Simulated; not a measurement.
Starting structure of a cell relaxation (symmetry kept):

```
Ti Co
1.0
     3.57100    0.00000    0.00000
     0.00000    3.57100    0.00000
     0.00000    0.00000    3.57100
Ti Co
1 3
Direct
  0.00000 0.00000 0.00000
  0.00000 0.50000 0.50000
  0.50000 0.00000 0.50000
  0.50000 0.50000 0.00000
```

All numbers below come from DFT PBE, scalar-relativistic, plane waves, PAW.

Cutoff 420 eV; k points 12×12×12 on the computed 4-atom cell (Γ-centred); Gaussian smearing, width 0.10 eV; collinear spin from starting moments -0.38 1.18 1.18 1.18 μB.

**Question.** What does it relax to?

**Answer.** The volume rises by 0.33 Å³/atom to 11.71 Å³/atom, and the energy falls by 5.8 meV/atom. The cell ends with a moment of 2.68 μB (only this magnetic start was tried). Final structure:
```yaml
crystal:
  lattice:
    - [3.60470, 0.00000, 0.00000]
    - [0.00000, 3.60470, 0.00000]
    - [0.00000, 0.00000, 3.60470]
  atoms:
    - { symbol: Ti, position: [0.00000, 0.00000, 0.00000] }
    - { symbol: Co, position: [0.00000, 0.50000, 0.50000] }
    - { symbol: Co, position: [0.50000, 0.00000, 0.50000] }
    - { symbol: Co, position: [0.50000, 0.50000, 0.00000] }
```

Course of the relaxation (steps run on the plane waves of an earlier cell, and the basis is chosen afresh near the end, so energy and pressure can step there; trial steps that raised the energy were taken back; energies are free energies):

```json
{"step": "1", "E − E_final (meV/atom)": "5.8", "P (GPa)": "5.79", "V (Å³/atom)": "11.38"}
{"step": "2", "E − E_final (meV/atom)": "1.0", "P (GPa)": "2.10", "V (Å³/atom)": "11.59"}
{"step": "3", "E − E_final (meV/atom)": "0.3", "P (GPa)": "0.05", "V (Å³/atom)": "11.70"}
{"step": "4", "E − E_final (meV/atom)": "0.0", "P (GPa)": "0.10", "V (Å³/atom)": "11.70"}
{"step": "5", "E − E_final (meV/atom)": "0.0", "P (GPa)": "0.00", "V (Å³/atom)": "11.71"}
{"step": "6", "E − E_final (meV/atom)": "0.0", "P (GPa)": "0.00", "V (Å³/atom)": "11.71"}
```

Run time: a run of the PBE cell relaxation behind this (4 atoms in its input) took 87 s on one thread of Intel Xeon 6975P-C (Granite Rapids). Launch command: `dft run input.yaml --threads 1 --pin off --max-ram 2560MiB --backend cpu --events-out ev --progress --plain --runs-dir out`. The host was shared, and the program was a development build.
